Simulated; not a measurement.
A plane-wave DFT run (scalar-relativistic PAW potentials unless the input names others): input and command.

```yaml
crystal:
  lattice:
    - [-1.6683769337, 1.6683769337, 4.1432660277]
    - [1.6683769337, -1.6683769337, 4.1432660277]
    - [1.6683769337, 1.6683769337, -4.1432660277]
  atoms:
    - { symbol: Ge, position: [0.6616858096, 0.6616858096, 0.0] }
    - { symbol: Ge, position: [0.3383141904, 0.3383141904, 0.0] }
    - { symbol: Mo, position: [0.0, 0.0, 0.0] }
basis:
  ecutwfc: 420
kpoints:
  mp_grid: { grid: [20, 20, 20] }
hamiltonian:
  xc: pbe
scf:
  occupations: { method: fermi_dirac, width: 0.2 }
  convergence: { dr2_threshold: 0.0001 }
output:
  forces: true
  eigenvalues: true
  stress: true
```

```bash
dft run input.yaml --threads 1 --pin off --max-ram 2560MiB --backend cpu --events-out ev --progress --plain --runs-dir out
```

Abridged log:
```
Warning: scf.convergence.dr2_threshold = 1e-4 eV is looser than this run's default, which is 1e-7 eV or tighter. The error in the forces grows as the threshold's square root, so leave the key out unless less accurate forces are enough
Warning: output.stress: scf.convergence.dr2_threshold = 1e-4 eV is looser than the 3e-10 eV advised for a printed stress (1e-10 eV for each atom of the cell: 3). ...
band count auto-derived: 27 (N_el = 42.0; filled up to band 21; 26 by the electrons, moments and atoms)
Pseudopotentials: kind: paw
Pseudopotential: Ge, paw, valence charge 14, recommended cutoff 420 eV (normal)
Pseudopotential: Mo, paw, valence charge 14, recommended cutoff 420 eV (normal)
Functional definition: PBE
Crystal: 3 atoms, lattice volume = 46.131 Å³
Basis set: ecut = 420 eV, 897 PW (Γ), FFT grids on a1+a3, a2+a3, a3, exchange–correlation on 48×48×64 points (8 copies of the dense FFT grid, shifted against one another)
Bands: 27, of which v1, the nominal top of the filled ones, is band 21 counted from 1 (20 counted from 0)
Symmetry: 16 space group operations
Space group: I4/mmm (ITA 139), of the structure as read, at distance tolerance 3.6e-5 Å
k-points: 641 of 8000
Initial density: superposition of atomic densities (neutral atoms: chi_scale 0, normalization atom), corrected by the library's trained network
Initial wavefunctions: pseudopotential atomic-orbital guess
Functional: x = pbe(κ = 0.804, μ = 0.21951497), c = pbe(β = 0.06672455)
SCF iter   1: F=—  HF=-13546.459359 eV  |F-HF|=—  |Δ(HF+E_count)|=         —  Δρ=3.09e-3  dr2=1.62e-3  ethr=1.77e-3  ⟨swp⟩=4.7  Hψ=64993  notcnv=0
SCF iter   2: F=—  HF=-13546.460967 eV  |F-HF|=—  |Δ(HF+E_count)|=   1.61e-3  Δρ=1.78e-3  dr2=6.44e-4  ethr=3.85e-6  ⟨swp⟩=2.0  Hψ=26870  notcnv=0
SCF iter   3: F=—  HF=-13546.461201 eV  |F-HF|=—  |Δ(HF+E_count)|=   2.34e-4  Δρ=2.13e-4  dr2=2.79e-5  ethr=1.53e-6  ⟨swp⟩=2.1  Hψ=22123  notcnv=0
SCF iter   4: F=-13546.461188 eV  HF=-13546.461191 eV  |F-HF|=3.16e-6  |Δ(HF+E_count)|=   9.77e-6  Δρ=1.06e-4  dr2=5.56e-6  ethr=6.64e-8  ⟨swp⟩=2.1  Hψ=26363  notcnv=0
SCF iter   5: F=-13546.461190 eV  HF=-13546.461190 eV  |F-HF|=3.73e-7  |Δ(HF+E_count)|=   9.07e-7  Δρ=3.43e-5  dr2=6.37e-7  ethr=1.32e-8  ⟨swp⟩=2.0  Hψ=27909  notcnv=0
SCF iter   6: F=-13546.461190 eV  HF=-13546.461190 eV  |F-HF|=3.14e-9  |Δ(HF+E_count)|=   7.70e-8  Δρ=7.27e-6  dr2=1.97e-8  ethr=1.52e-9  ⟨swp⟩=1.0  Hψ=42527  notcnv=0
SCF 1 converged in 6 iterations: F = -13546.461190 eV  dr2 = 1.97e-8
SCF converged after 6 iterations
Free energy (F): -13546.461190 eV
Harris-Foulkes:  -13546.461190 eV  (|F-HF|=3.14e-9)
Internal energy: -13546.345085 eV  (E = F + TS)
E sigma→0 (E₀):  -13546.403138 eV
Entropy (-TS):   -0.116105 eV (-38.702 meV/atom)
Fermi energy:    16.602400 eV
--- Forces (eV/Å), atoms counted from 1 ---
  atom   1  Ge     0.00000000     0.00000000     0.05215482
  atom   2  Ge     0.00000000     0.00000000    -0.05215482
  atom   3  Mo     0.00000000     0.00000000     0.00000000
--- Stress (GPa, compression-positive) ---
        0.108593       0.000000       0.000000
        0.000000       0.108593       0.000000
        0.000000       0.000000       1.256357
  P = ⅓ Tr σ = 0.4912 GPa (4.912 kbar)
```

Apart from outputs, empty bands and the relaxation, which only the reference makes, the input differs from a reference run on usual settings in scf.convergence.dr2_threshold: not typed → 0.0001; scf.occupations.method: "gaussian" → "fermi_dirac"; scf.occupations.width: 0.1 → 0.2. The reference, at the same geometry, ended its own course with pressure 0.00 GPa, largest force 0.003 eV/Å, no gap on the mesh. This run converged in 6 SCF iterations with an energy at zero smearing 1.47 meV/atom above the reference's, pressure 0.49 GPa, largest force 0.052 eV/Å, no gap on the mesh. Its smearing width is looser than usual, and the result moved.

The SCF went on to a residual of 2e-08 eV, far under the typed threshold, which therefore didn't bind.

Time: 16 s on 1 thread of Intel(R) Xeon(R) 6975P-C (Granite Rapids), with other jobs on the host, peak memory 0.84 GiB.